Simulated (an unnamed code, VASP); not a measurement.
## CsI in VASP and in the unnamed code

File INCAR:

```
PREC     = Accurate       # precision mode
ENCUT    = 520            # plane-wave cutoff, eV
EDIFF    = 1E-7           # SCF threshold, eV
ISMEAR   = -1             # smearing method
SIGMA    = 0.05           # smearing width, eV
LREAL    = False          # projectors in reciprocal space
LASPH    = True           # aspherical terms in the spheres
NELM     = 80             # most SCF steps
ALGO     = Normal         # electronic algorithm
ISIF     = 2              # what is computed and relaxed
LWAVE    = False          # write WAVECAR
LCHARG   = False          # write CHGCAR
GGA      = PE             # functional
NBANDS   = 15             # bands
```

KPOINTS

```
Automatic mesh
0
Gamma
  6 6 6
```

The input POSCAR:

```
CsI
1.0
    0.0000000000      3.9309434709      3.9309434709
    3.9309434709      0.0000000000      3.9309434709
    3.9309434709      3.9309434709      0.0000000000
Cs I
1 1
Direct
    0.0000000000      0.0000000000      0.0000000000
    0.5000000000      0.5000000000      0.5000000000
```

File input.yaml:

```yaml
crystal:
  lattice:
    - [0.0, 3.9309434709, 3.9309434709]
    - [3.9309434709, 0.0, 3.9309434709]
    - [3.9309434709, 3.9309434709, 0.0]
  atoms:
    - { symbol: Cs, position: [0.0, 0.0, 0.0] }
    - { symbol: I, position: [0.5, 0.5, 0.5] }
hamiltonian:
  xc: pbe
  pseudopotentials: { kind: paw }
kpoints:
  mp_grid: { grid: [6, 6, 6] }
scf:
  occupations: { method: fermi_dirac, width: 0.05 }
output:
  forces: true
  stress: true
  eigenvalues: true
  write_density: true
  write_potential: true
  elf: true
  volumetric_format: npy
```

Change from the starting cell: volume scaled by 1.02.

Alike in both runs: task single point; functional PBE; k mesh 6 × 6 × 6; occupations fermi-dirac, width 0.05 eV; no spin polarisation.

```csv
,VASP,unnamed code
version,VASP 6.6.1,unnamed code
potentials or method,"VASP PAW PBE potentials, release 64 (Cs_sv, I)",unnamed-code PAW
plane-wave cutoff (eV),520,420
valence electrons in the cell,16,26
```

```csv
,VASP,unnamed code,unnamed code less VASP
gap on the k mesh at the Fermi level (eV),3.85,3.86,+0.010
least direct gap on the mesh (eV),3.85,3.86,+0.010
pressure (GPa),0.0,0.0,-0.02
```

The functional is the same, so the differences come from potentials, cutoffs and numerics. The two sets of potentials don't hold the same shells in valence.

Caveats: spin-orbit coupling is left out, which moves the levels of the heavy elements.

Cost of the runs:

- unnamed code: 2.6 s of wall time on 1 thread of an Intel Xeon at 2.3 GHz, started by `dft run input.yaml --threads 1 --pin off --max-ram 3584MiB --backend cpu --events-out ev --progress --plain --runs-dir out`.

Each time is that of a single run on a shared host, so it is rough. A time includes anything else that the run computed. The unnamed code was a development build. These times show the scale of the cost.
